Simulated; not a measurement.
In2Au: the effect of functional

In2Au:

```
Au In
1.0
     0.00000    3.31476    3.31476
     3.31476    0.00000    3.31476
     3.31476    3.31476    0.00000
Au In
1 2
Direct
  0.00000 0.00000 0.00000
  0.75000 0.75000 0.75000
  0.25000 0.25000 0.25000
```

The cell isn't the ideal one: volume scaled by 1.06.

Alike in all runs:

| Item | Value |
| --- | --- |
| Program | unnamed code |
| Task | single point |
| Potentials or basis | built-in PAW |
| k mesh | 7 × 7 × 7 |
| Occupations | fermi-dirac, width 0.05 eV |
| Spin | no spin polarisation |

**Question.** One run gave: pressure -4.2 GPa. Which functional did it use?
A. LDA
B. r2SCAN
C. PBEsol

**Answer.** A.

```csv
functional,cutoff,pressure (GPa)
LDA,420 eV (not typed: the program's choice for these potentials),-4.2
PBEsol,420 eV (not typed: the program's choice for these potentials),-2.0
r2SCAN,500 eV (not typed: the program's choice for these potentials),-1.2
```

Caveats: the PAW data sets come from PBE, with cores solved anew for the run's functional, which leaves a small shift of forces and pressure.

Runs at the PBE level aren't shown here.

Timing: 3 timed runs behind this (inputs of 3 atoms) took 0.9 to 2.2 s of wall time each, on 1 to 2 threads of Intel Xeon Platinum 8488C (Sapphire Rapids) or Intel Xeon at 2.3 GHz. The hosts were shared, so the times are rough. The program was a development build.
